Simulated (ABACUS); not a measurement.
Cu3N in ABACUS: the effect of functional

Cu3N:

```
Cu N
1.0
     3.72928    0.00000    0.00000
     0.00000    3.72928    0.00000
     0.00000    0.00000    3.72928
Cu N
3 1
Direct
  0.00000 0.00000 0.50000
  0.00000 0.50000 0.00000
  0.50000 0.00000 0.00000
  0.00000 0.00000 0.00000
```

The cell isn't the ideal one: volume scaled by 0.94.

Alike in all runs:

* Program: ABACUS 3.10.1
* Task: equation of state
* Potentials or basis: SG15 ONCV 1.2 PBE
* Cutoff: 1252 eV
* Density cutoff: 5007 eV
* Basis: plane waves
* k mesh: 5 × 5 × 5
* Occupations: fermi-dirac, width 0.05 eV
* Spin: no spin polarisation

| functional | gap on the mesh (eV) | pressure (GPa) |
| --- | --- | --- |
| LDA | 1.44 | -1.6 |
| PBEsol | 1.39 | 4.3 |
| revPBE | 1.42 | 14.5 |
| RPBE | ? | ? |

Problem. What does the run with functional RPBE give?

Solution. gap on the mesh 1.42 eV; pressure 15.8 GPa.

Caveats: the potentials were made for another functional, which shifts forces and pressure; an odd mesh through Γ misses points on the zone boundary, where band edges often lie.

Runs at the PBE level aren't shown here.

Wall-clock times with 4 atoms in the input: LDA equation of state, 39 s; PBEsol equation of state, 50 s; revPBE equation of state, 65 s; RPBE equation of state, 66 s. They ran on 4 MPI ranks of AMD EPYC 7571. Launch command: `OMP_NUM_THREADS=1 mpirun -np 4 abacus > log`. This isn't a like-for-like benchmark. The hosts were shared, so the times are rough.
